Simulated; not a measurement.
**CaB3H3O7: H-2 nuclear quadrupole resonance**

Cell: a structure deposited in the COD, its atoms then relaxed with PBE in this cell.

Space group P2_1/c (No. 14); a = 7.2490, b = 8.1420, c = 8.3860 Å, β = 98.33°.

```
site  Wyckoff  site symmetry       x       y       z
  Ca       4e              1  0.9261  0.7920  0.1131
  B5       4e              1  0.6889  0.9607  0.3325
  B9       4e              1  0.2218  0.8533  0.8884
 B13       4e              1  0.5169  0.8103  0.7852
 H17       4e              1  0.6465  0.9534  0.5680
 H21       4e              1  0.3139  0.9539  0.1166
 H25       4e              1  0.1380  0.8850  0.4222
 O29       4e              1  0.0780  0.7778  0.3833
 O33       4e              1  0.1689  0.9556  0.7453
 O37       4e              1  0.6625  0.7914  0.2615
 O41       4e              1  0.7557  0.9467  0.5073
 O45       4e              1  0.2018  0.9561  0.0367
 O49       4e              1  0.4047  0.7787  0.8985
 O53       4e              1  0.4926  0.9515  0.6933
```

One atom of each set is listed.

The numbers come from a DFT calculation (PBE, plane waves and PAW, scalar-relativistic, 420 eV cutoff, Γ-centred 3×3×3 k-points, Fermi–Dirac smearing 0.02 eV).

H-2: I = 1, Q = 2.858 mb (year-2017 value). Static lattice, zero field.

Question: Predict the zero-field H-2 lines of each site.

Answer: For I = 1 the lines are ν± = (3/4)|C_Q|(1 ± η/3) and ν₀ = |C_Q|η/2.

```csv
site,atoms,V_zz (10²¹ V/m²),C_Q (MHz),η,line frequencies (MHz)
H17,4,2.77,0.191,0.12,"0.0112, 0.138, 0.149"
H21,4,3.92,0.271,0.05,"0.00710, 0.200, 0.207"
H25,4,2.59,0.179,0.05,"0.00486, 0.132, 0.137"
```

At H17, H21 and H25 V_zz points along its bond to O (within 2°) in each case.

The entry's hydrogen positions were far off; the other atoms hardly move on relaxation.

The relaxation (7 steps) took 11 min of wall time (11 min of CPU time) and 1.3 GiB at its peak, on 1 thread of Arm Neoverse V1 (aarch64; 8 cores open to the job, memory cap 3.0 GiB, no GPU), a shared host with a load of 0.3 a core.
